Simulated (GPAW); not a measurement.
GaCuSe2 in GPAW: convergence with convergence criteria

GaCuSe2:

```
Se Ga Cu
1.0
     3.77442    0.00000    0.00000
     0.00000    3.77442    0.00000
     0.00000    0.00000    5.26589
Se Ga Cu
2 1 1
Direct
  0.50000 0.50000 0.00000
  0.00000 0.00000 0.50000
  0.50000 0.50000 0.50000
  0.00000 0.00000 0.00000
```

Measurements of this composition are mostly on another form, of space group No. 122.

| Quantity | Value |
| --- | --- |
| Program | GPAW 26.7.0 |
| Task | convergence study |
| Functional | PBE |
| Potentials or basis | GPAW PAW data sets (gpaw-data 1.2.1) |
| Cutoff | 600 eV |
| Basis | pw |
| k mesh | 5 × 5 × 4 |
| Occupations | fermi-dirac, width 0.05 eV |
| Spin | no spin polarisation |

These are the settings of the first run; the series varies convergence criteria, with any setting tied to it.

Hardware: 1 thread of Arm Neoverse V1, with other jobs on the host.

```tsv
convergence criteria	energy less the tightest run, at zero smearing (meV/atom)	SCF cycles	CPU time (s)	peak memory (GiB)
density=0.001 energy=0.01 eigenstates=0.0001	0.00	9	22	0.18
default	0.00	11	27	0.18
density=1e-05 energy=1e-05	0.00	13	29	0.18
density=1e-05 forces=0.0001	0.00	14	30	0.18
density=1e-06 energy=1e-06 eigenstates=1e-10	0.00	14	32	0.18
```

Against the tightest run, the energy stays within 1 meV/atom from density=0.001 energy=0.01 eigenstates=0.0001 on. The tightest run that finished is the yardstick and may itself not be fully converged.

Caveat, for the tightest run too: the run has no spin polarisation.
